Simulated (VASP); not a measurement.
VN: relaxation of cell and atoms with PBEsol

Crystal: VN.

```
V N
1.0
     0.00000    2.06400    2.06400
     2.06400    0.00000    2.06400
     2.06400    2.06400    0.00000
V N
1 1
Direct
  0.00000 0.00000 0.00000
  0.50000 0.50000 0.50000
```

```
Program                : VASP 6.6.1
Task                   : relaxation of cell and atoms
Functional             : PBEsol
Potentials or basis    : VASP PAW PBE potentials, release 64 (V_sv, N)
Cutoff                 : 600 eV
k mesh                 : 16 × 16 × 16
Occupations            : methfessel-paxton, width 0.1 eV
Spin                   : no spin polarisation
Further INCAR settings : ALGO = Normal; EDIFF = 1e-06; IBRION = 2; EDIFFG = -0.01; NSW = 90; ISIF = 3
```

```yaml
Relaxed_volume: 8.46 Å³/atom
Relaxed_cell: a = 2.881 Å, b = 2.881 Å, c = 2.881 Å, α = 60.00°, β = 60.00°, γ = 60.00°
Space_group_after_relaxing_to_0.05_Å: Fm-3m (No. 225)
Energy_gained_by_relaxing: 13.4 meV/atom
Ionic_steps: 4
Pressure_after_relaxing: 0.0 GPa
```

Step by step:
```tsv
step	energy change (eV)	largest force (eV/Å)	pressure (GPa)	volume (Å³)
1	0.0000	0.0000	-12.32	17.59
2	0.0431	0.0000	23.79	15.92
3	-0.0267	0.0000	-0.21	16.92
4	-0.0267	0.0000	0.02	16.91
```

Final structure:
```
V N
1.0
     0.00000    2.03726    2.03726
     2.03726    0.00000    2.03726
     2.03726    2.03726    0.00000
V N
1 1
Direct
  0.00000 0.00000 0.00000
  0.50000 0.50000 0.50000
```

Levels at points of the mesh, in eV from the Fermi level:
```tsv
k point	band 6	band 7	band 8	band 9	band 10	band 11	band 12	band 13
(0.00, 0.00, 0.00)	-2.33	-2.33	-2.33	-1.67	-1.67	-1.67	-0.56	-0.56
(0.50, 0.00, 0.00)	-9.26	-6.38	-6.38	0.60	0.60	1.53	5.21	5.21
(0.50, 0.50, 0.00)	-6.88	-4.11	-3.79	-3.79	0.48	1.27	1.27	2.88
```

It took 57 s on 1 thread of Intel(R) Xeon(R) Platinum 8488C (Sapphire Rapids), with other jobs on the host, peak memory 0.18 GiB.

Caveat: the bands computed are all filled at some k points, so no gap is given; the PAW data sets were made with another functional, which shifts forces and pressure a little; the run has no spin polarisation.
